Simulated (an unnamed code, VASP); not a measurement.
# One calculation of Ca, two programs

```xyz
2
Lattice="4.0834 0.0000 0.0000 -2.0417 3.5363 0.0000 0.0000 0.0000 6.6894" Properties=species:S:1:pos:R:3 pbc="T T T"
Ca    0.0000    2.3576    1.6724
Ca    2.0417    1.1788    5.0171
```

Alike in both runs: task relaxation of cell and atoms; functional PBEsol; k mesh 10 × 10 × 5; occupations fermi-dirac, width 0.05 eV; no spin polarisation.

|  | VASP | unnamed code |
| --- | --- | --- |
| version | VASP 6.6.1 | unnamed code |
| potentials or method | VASP PAW PBE potentials, release 64 (Ca_sv) | PAW with the unnamed code's default frozen-core files, scalar-relativistic |
| plane-wave cutoff (eV) | 600 | 420 |
| valence electrons in the cell | 20 | 20 |

|  | VASP | unnamed code | unnamed code less VASP |
| --- | --- | --- | --- |
| relaxed volume (Å³/atom) | 40.86 | 40.77 | -0.095 |
| relaxed cell length with the largest relative difference (Å) | 3.841 | 3.837 | -0.0032 |
| energy change over the relaxation (meV/atom) | -60 | -62 | -1.4 |

Caveats: the volume moved by over 15 % (VASP); the PAW data sets were made with another functional, which shifts forces and pressure a little (VASP).

Cost of the runs:

- unnamed code: 15 s of wall time on 1 thread (processor not recorded), started by `dft run input.yaml --threads 1 --pin off --max-ram 2048MiB --backend cpu --events-out ev --progress --plain --runs-dir out`.

Each time is that of a single run on a shared host, so it is rough. The unnamed code's time covers its whole relaxation, of 6 steps. The unnamed code was a development build. These times show the scale of the cost.
